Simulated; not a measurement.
## HfBe2: strain energy, fitted

HfBe2, P6/mmm, a = 3.776 Å, c = 3.188 Å. The structure is a Materials Project entry; whether it is the stable form wasn't checked. The program: PBE, PAW, 420 eV, Γ-centred 15×15×14 mesh on 3 atoms, Gaussian smearing 0.10 eV; no spin polarisation. Series: equal strain along all axes, cell held, atoms fixed by symmetry; x is the strain in per cent. y is the free energy over the unstrained cell, V0 = 13.126 Å³/atom.

| x (%) | y (meV/atom) |
| --- | --- |
| -6.0 | ? |
| -4.0 | 82.82 |
| -2.0 | 19.48 |
| 0.0 | 0.00 |
| 2.0 | 17.87 |
| 4.0 | 67.43 |
| 6.0 | 143.80 |

Fit y = c2 x² + c3 x³ to the other rows, turn c2 into a modulus, and predict the missing energy.

Least squares on the rows shown. y = 4.6991 x² − 0.11782 x³. In eV per unit strain² c2 is 46.99; the stiffness is B for this strain (E = 9/2 B V0 ε², shape held): 2 × 46.99 × 160.2 / (9 × 13.126) = 127 GPa. At x = -6.0 the fit asked for gives 194.62 meV/atom. The run gave 197.51 meV/atom, so the fit is 2.89 meV/atom too low, 1.5 % of the span of the series, against an rms of 0.16 meV/atom on the fitted rows. The row lies outside the fitted range. With a term in x⁴ added, a fit to the same known rows predicts 195.69 meV/atom, which recovers part of the miss; the known rows don't hold the rest.

Spin–orbit coupling is left out, which can shift energies with elements as heavy as these.

Timing: 7 of the runs behind this (PBE single point; inputs of 3 atoms) took 6.2 to 7.9 s of wall time each (median 6.8 s), on one thread (processor not recorded). The program was a development build.
